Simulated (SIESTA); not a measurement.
**MnPt3: equation of state with LDA**

Crystal: MnPt3.

```
Pt Mn
1.0
     3.90000    0.00000    0.00000
     0.00000    3.90000    0.00000
     0.00000    0.00000    3.90000
Pt Mn
3 1
Direct
  0.50000 0.50000 0.00000
  0.50000 0.00000 0.50000
  0.00000 0.50000 0.50000
  0.00000 0.00000 0.00000
```

```yaml
Program: SIESTA 5.4.2
Task: equation of state
Functional: LDA
Potentials_or_basis: PseudoDojo 0.4 standard (LDA files)
Basis: DZP (energy shift 0.003 Ry; two zetas on semicore shells)
Grid_cutoff: 800 Ry
Energy_shift: 0.003 Ry
k_mesh: 5 × 5 × 5
Occupations: fermi-dirac, width 0.05 eV
Spin: collinear spin, ferromagnetic start
Starting_moments: "[0.0, 0.0, 0.0, 4.0] μB"
```

The equilibrium volume is 14.28 Å³/atom and the bulk modulus is 276 GPa. The pressure derivative of the bulk modulus is 6.1.

Energy against volume, from the lowest point:
| volume (Å³/atom) | energy (meV/atom) |
| --- | --- |
| 13.940 | 7.17 |
| 14.237 | 0.00 |
| 14.533 | 3.70 |
| 14.830 | 16.76 |
| 15.126 | 37.93 |
| 15.423 | 65.92 |
| 15.720 | 99.97 |

All runs of the series together: 18 min on 1 thread of Arm Neoverse V2, with other jobs on the host.

Caveat: short orbitals over semicore shells can move pressures by several GPa; the basis of atomic orbitals isn't converged, which shifts pressures, moduli and gaps. Spin-orbit coupling is left out, which matters for the levels of Pt.
